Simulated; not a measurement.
# Does this entry for P₂HNF₄ lie near equilibrium?

The cell is a structure deposited in the COD, taken as it stands.

Space group P2_1/c (No. 14); a = 8.6900, b = 4.7200, c = 13.8252 Å, β = 120.16°.

```
site  Wyckoff  site symmetry       x       y       z
   H       4e              1  0.9040  0.3230  0.3520
  P5       4e              1  0.7196  0.3559  0.1614
  P9       4e              1  0.7010  0.5825  0.3500
   N       4e              1  0.8055  0.3925  0.2996
 F17       4e              1  0.6883  0.3579  0.4301
 F21       4e              1  0.7380  0.0260  0.1563
 F25       4e              1  0.8659  0.7478  0.4459
 F29       4e              1  0.8901  0.4317  0.1536
```

One atom of each set is listed.

Level of theory: DFT, PBE, plane waves and PAW, scalar-relativistic, 420 eV cutoff, Γ-centred 3×5×2 k-points, Fermi–Dirac smearing 0.02 eV.

Problem. Do the atoms and the cell lie near the calculated equilibrium?

Solution. No. The largest force is 12 eV/Å, on atom 1 (H: 1 N at 0.86 Å), and the pressure is 9.8 GPa, with principal stresses up to 15 GPa in size. Bonds to hydrogen as short as 0.86 Å are the usual result of locating hydrogen with X-rays, and they can account for much of this: hydrogen has to be relaxed before the gradients can be taken for those of the compound.

The run behind this (32 atoms in its input) needed 63 s of wall time on one thread of Intel Xeon Platinum 8259CL (Skylake/Cascade Lake). The command was `dft run input.yaml --threads 1 --pin off --max-ram 3072MiB --backend cpu --events-out ev --progress --plain --runs-dir out`. The host was shared with other jobs. The program was a development build.
